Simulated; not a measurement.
LaOF

Method: r²SCAN, scalar-relativistic; no spin polarisation; PAW, 500 eV, 8×8×8 k-mesh, Gaussian smearing of 0.05 eV; PAW files: the program's generated set soft_2.

```yaml
crystal:
  lattice:
    - [2.02429, 1.16872, 6.74065]
    - [-2.02429, 1.16872, 6.74065]
    - [0.00000, -2.33745, 6.74065]
  atoms:
    - { symbol: La, position: [0.24185, 0.24185, 0.24185] }
    - { symbol: La, position: [0.75815, 0.75815, 0.75815] }
    - { symbol: O, position: [0.12281, 0.12281, 0.12281] }
    - { symbol: O, position: [0.87719, 0.87719, 0.87719] }
    - { symbol: F, position: [0.37064, 0.37064, 0.37064] }
    - { symbol: F, position: [0.62936, 0.62936, 0.62936] }
```

The chain of runs began from a cell as deposited in COD, expanded in volume.

The cell has space group R-3m (read at 0.01 Å). In it the stress is 0.00, 0.00, 0.02, 0.00, 0.00, 0.00 GPa and the largest force component 0.006 eV/Å. Each change below starts from this cell, without further relaxation. Stress is in GPa, positive in compression, in the order xx, yy, zz, yz, xz, xy; energies are counted from the cell above.

Q: What happens when atom 4 (O) is moved by 0.20 Å along z?

A: The energy changes by 158.7 meV per cell, and the force on it along the shift is -1.468 eV/Å (−F/u = 7.34 eV/Å²). Stress: 0.73, 0.73, -0.77, 0.00, 0.00, 0.00.
```
atom  Fx (eV/Å)     Fy      Fz
 La1      0.000  0.000   0.944
 La2      0.000  0.000  -0.128
  O3      0.000  0.000  -0.082
  O4      0.000  0.000  -1.468
  F5      0.000  0.000   0.287
  F6      0.000  0.000   0.448
```

Q: What stress follows from an engineering strain of -2 % in xy, atoms carried along?

A: 0.06, 0.05, 0.04, -0.01, 0.08, 1.18 GPa; the energy changes by 7.1 meV per cell.
| atom | Fx (eV/Å) | Fy | Fz |
| --- | --- | --- | --- |
| La1 | -0.014 | -0.001 | 0.000 |
| La2 | 0.014 | 0.001 | 0.000 |
| O3 | -0.063 | -0.003 | -0.005 |
| O4 | 0.063 | 0.003 | 0.005 |
| F5 | 0.043 | 0.002 | 0.000 |
| F6 | -0.043 | -0.002 | 0.000 |
The change of the stress over the strain gives a clamped-atom stiffness of about 59 GPa for this component.
In a harmonic crystal the energy would rise by V(½Cε² − σ₀ε), with σ₀ the stress of the unstrained cell, = 7.1 meV, which matches.

Q: All atoms and the cell are disturbed at random:
```
CELL_PARAMETERS angstrom
2.03888 1.21749 6.68047
-2.01179 1.22514 6.67100
0.02017 -2.28021 6.64757
ATOMIC_POSITIONS crystal
La 0.25505 0.23100 0.23693
La 0.70791 0.76102 0.77401
O 0.14194 0.12772 0.08050
O 0.93235 0.91466 0.79854
F 0.32917 0.39852 0.39715
F 0.63358 0.56709 0.71287
```
Give the energy change, the stress and the forces.

A: 1232.9 meV per cell; stress 3.11, 8.32, 8.45, -0.12, -3.06, 1.43 GPa.
| atom | Fx (eV/Å) | Fy | Fz |
| --- | --- | --- | --- |
| La1 | -0.187 | 0.977 | -0.745 |
| La2 | 0.563 | 0.939 | 2.898 |
| O3 | -0.925 | -0.970 | 0.833 |
| O4 | 0.125 | -2.457 | -0.370 |
| F5 | 0.669 | 0.380 | -0.981 |
| F6 | -0.245 | 1.130 | -1.636 |

For elements this heavy, spin–orbit coupling would shift levels and gaps; it isn't included here.

Time and hardware: 4 timed runs behind this (r2SCAN single point; inputs of 6 atoms) needed 37 s to 1.8 min of wall time each, on 4 threads of AMD EPYC 7571. Launch command: `dft run input.yaml --threads 4 --pin off --max-ram 8192MiB --backend cpu --events-out ev --progress --plain --runs-dir out`. The hosts were shared, and the program was a development build.
